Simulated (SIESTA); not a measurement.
CuO (Tenorite):

```
CELL_PARAMETERS angstrom
2.34185 -1.71130 0.00000
2.34185 1.71130 0.00000
-0.85003 0.00000 5.05787
ATOMIC_POSITIONS crystal
Cu 0.50000 0.00000 0.50000
Cu 0.00000 0.50000 0.00000
O 0.41840 0.58160 0.75000
O 0.58160 0.41840 0.25000
```

Base run:

| Quantity | Value |
| --- | --- |
| Program | SIESTA 5.4.2 |
| Functional | VV10 |
| Potentials or basis | PseudoDojo 0.4 standard (PBE files) |
| Basis | DZP (energy shift 0.002 Ry) |
| Grid cutoff | 800 Ry |
| Energy shift | 0.002 Ry |
| k mesh | 10 × 10 × 5 |
| Occupations | fermi-dirac, width 0.05 eV |
| Spin | no spin polarisation |

Its results: band gap on the k mesh none (metal or under the smearing width); pressure 9.2 GPa; largest force 0.013 eV/Å.

Question: The run is repeated on the same cell with these changes: functional from VV10 to revPBE. What comes out?

Answer: Band gap on the k mesh none (metal or under the smearing width); pressure 11.0 GPa; largest force 0.007 eV/Å.

Caveats: semicore shells carry a single zeta, which can move pressures by several GPa and volumes by a few percent; the potentials were made for another functional, which shifts forces and pressure; the basis of atomic orbitals isn't converged, which shifts pressures, moduli and gaps; the run has no spin polarisation; semilocal functionals often make such compounds metallic where correlation or magnetic order opens a gap, which also shifts bond lengths; the non-local part is tabulated coarsely and may be off by about a percent (some runs).

Wall time of the runs with 4 atoms in the input: revPBE band structure, 55 s; VV10 band structure, 73 s. They ran on one thread of Arm Neoverse V2. Launch command: `siesta CuO.fdf > CuO.out 2>&1`. This isn't a like-for-like benchmark. The hosts were shared with other jobs, which can slow a run.
